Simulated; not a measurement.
MnSe:

```
CELL_PARAMETERS angstrom
0.00000 2.73429 2.73429
2.73429 0.00000 2.73429
2.73429 2.73429 0.00000
ATOMIC_POSITIONS crystal
Se 0.50000 0.50000 0.50000
Mn 0.00000 0.00000 0.00000
```

The cell is a database's computed one.

Base run:

* Program: an electronic-structure code
* Functional: LDA
* Potentials or basis: all-electron LAPW, scalar-relativistic
* Cutoff: 232 eV (chosen from the basis error)
* Basis error allowed: 0.001 eV/atom
* k mesh: 8 × 8 × 8
* Occupations: fermi-dirac, width 0.05 eV
* Spin: collinear spin, ferromagnetic start
* Starting moments: [0.0, 4.0] μB

Its results: pressure -9.2 GPa; net moment 4.65 μB per cell; site moments Se +0.14; Mn +4.34 μB.

Question: The run is repeated on the same cell with these changes: functional from LDA to r2SCAN. What comes out?

Answer: Pressure 0.0 GPa; net moment 4.99 μB per cell; site moments Se +0.16; Mn +4.66 μB.

Caveats: a cell with one magnetic atom can't hold antiferromagnetic order, which such compounds often take.

Wall-clock times with 2 atoms in the input: LDA band structure, 13 s; r2SCAN band structure, 26 s. They ran on 2 threads of Arm Neoverse V2. This isn't a like-for-like benchmark. The hosts were shared, so the times are rough. The program was a development build.
